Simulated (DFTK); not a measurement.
TaC:

```
CELL_PARAMETERS angstrom
0.00000 2.22300 2.22300
2.22300 0.00000 2.22300
2.22300 2.22300 0.00000
ATOMIC_POSITIONS crystal
Ta 0.00000 0.00000 0.00000
C 0.50000 0.50000 0.50000
```

Base run:

- Program: DFTK 0.8.2
- Functional: PBEsol
- Potentials or basis: SG15 1.2 (PBE)
- Cutoff: 1225 eV
- k mesh: 10 × 10 × 10
- Occupations: fermi-dirac, width 0.05 eV
- Spin: no spin polarisation

Its results: band gap on the k mesh none (metal or under the smearing width); pressure -2.4 GPa.

Problem. The run is repeated on the same cell with these changes: functional from PBEsol to RPBE. What comes out?

Solution. Band gap on the k mesh none (metal or under the smearing width); pressure 13.7 GPa.

RPBE binds less tightly than PBEsol, so the same cell stands under more pressure.

Caveats: the potentials were made for another functional, which shifts forces and pressure.

Wall times with 2 atoms in the input: PBEsol single point, 2.5 min; RPBE single point, 2.6 min. They ran on one thread of AMD EPYC 7R32 (Zen 2). Launch command: `julia --threads=1 run.jl`. This isn't a like-for-like benchmark. The hosts were shared with other jobs.
